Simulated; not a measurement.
The system is TaCuN2.

```xyz
4
Lattice="1.5680 0.9053 5.8127 -1.5680 0.9053 5.8127 0.0000 -1.8106 5.8127" Properties=species:S:1:pos:R:3 pbc="T T T"
Ta    0.0000    0.0000    8.7190
Cu    0.0000    0.0000    0.0000
N     0.0000    0.0000   15.3629
N     0.0000    0.0000    2.0751
```

| Item | Value |
| --- | --- |
| Program | unnamed code |
| Task | single point |
| Functional | PBE |
| Potentials or basis | all-electron LAPW, scalar-relativistic |
| Cutoff | 449 eV (chosen from the basis error) |
| Basis error allowed | 0.001 eV/atom |
| k mesh | 10 × 10 × 10 |
| Occupations | fermi-dirac, width 0.05 eV |
| Spin | no spin polarisation |

On this cell: pressure 24.1 GPa; largest force 6.550 eV/Å; band gap on the k mesh 1.01 eV, indirect (least direct gap 1.43 eV).

The same run follows on a disturbed copy (atoms moved at random, drawn with an rms of 0.05 Å):

```
Ta Cu N
1.0
     1.56800    0.90529    5.81267
    -1.56800    0.90529    5.81267
     0.00000   -1.81057    5.81267
Ta Cu N
1 1 2
Direct
  0.48658 0.52746 0.48767
  0.99817 0.00461 0.00294
  0.88661 0.88414 0.87167
  0.13081 0.10698 0.12200
```

Q: What does the disturbed cell give?

A: The energy moves by +53.8 meV/atom; pressure 26.8 GPa; largest force 7.189 eV/Å; band gap on the k mesh 1.19 eV, indirect (least direct gap 1.39 eV).

Forces on the atoms (eV/Å):
```
Ta   1.459 -0.472  0.251
Cu   0.114  0.014 -0.137
N   -0.178 -0.379  6.888
N   -1.395  0.838 -7.002
```

Stress tensor (GPa, compression positive):
```
36.75 -1.89  3.16
-1.89 33.01 -3.18
 3.16 -3.18 10.52
```

Caveats: spin-orbit coupling is left out, which moves the levels of the heavy elements; so large a pressure means that the cell lies far from this level's equilibrium, or that cutoff or potentials fall short (some runs); forces of over 1 eV/Å show positions far from the minimum, so gaps and moduli don't describe the material at rest (some runs).

A k mesh can miss the band edges.

Of two timed runs behind this (PBE single point; inputs of 4 atoms), the shorter needed 1.7 min of wall time and the longer 16 min, on 2 threads of Arm Neoverse V1. Launch command: `dft run input.yaml --threads 2 --pin off --max-ram 6144MiB --backend cpu --events-out ev --progress --plain --runs-dir out`. The hosts were shared, and the program was a development build.
